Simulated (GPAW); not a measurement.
**HfTe2: single point with PBE**

Crystal: HfTe2.

```
CELL_PARAMETERS angstrom
3.99240 0.00000 0.00000
-1.99620 3.45752 0.00000
0.00000 0.00000 7.03236
ATOMIC_POSITIONS crystal
Hf 0.00000 0.00000 0.00000
Te 0.66667 0.33333 0.75270
Te 0.33333 0.66667 0.24730
```

The cell is a database's computed one.

```yaml
Program: GPAW 26.7.0
Task: single point
Functional: PBE
Potentials_or_basis: GPAW PAW data sets (gpaw-data 1.2.1)
Cutoff: 600 eV
Basis: pw
k_mesh: 8 × 8 × 4
Occupations: fermi-dirac, width 0.05 eV
Spin: no spin polarisation
Maxiter: 150
```

```json
{"Pressure": "0.5 GPa", "Largest force": "0.203 eV/Å", "Band gap on the k mesh": "none (metal or under the smearing width)"}
```

Forces on the atoms (eV/Å):
```
Hf   0.000  0.000  0.000
Te   0.000  0.000 -0.203
Te   0.000  0.000  0.203
```

Stress tensor (GPa, compression positive):
```
0.12 0.00 0.00
0.00 0.12 0.00
0.00 0.00 1.33
```

Levels at points of the mesh, in eV from the Fermi level:
```tsv
k point	band 8	band 9	band 10	band 11	band 12	band 13	band 14	band 15	band 16	band 17
(0.00, 0.00, 0.00)	-2.21	-2.21	-0.24	0.28	0.28	0.85	0.87	0.87	3.98	3.98
(0.00, 0.00, 0.50)	-2.21	-2.18	-2.18	0.15	0.15	0.85	0.85	1.33	4.30	4.30
(0.50, 0.50, 0.00)	-3.47	-2.61	-2.34	-2.22	-1.30	0.11	2.31	2.33	3.41	4.58
(0.50, 0.50, 0.50)	-3.92	-2.58	-2.34	-1.36	-1.07	-0.08	2.31	2.34	3.79	3.93
```

It took 50 s on 1 thread of Arm Neoverse V1, on a shared host, peak memory 0.23 GiB.

Caveat: this functional lacks dispersion, which binds the layers, so the pressure and a relaxed spacing across them are unreliable. Spin-orbit coupling is left out, which matters for the levels of Hf, Te.
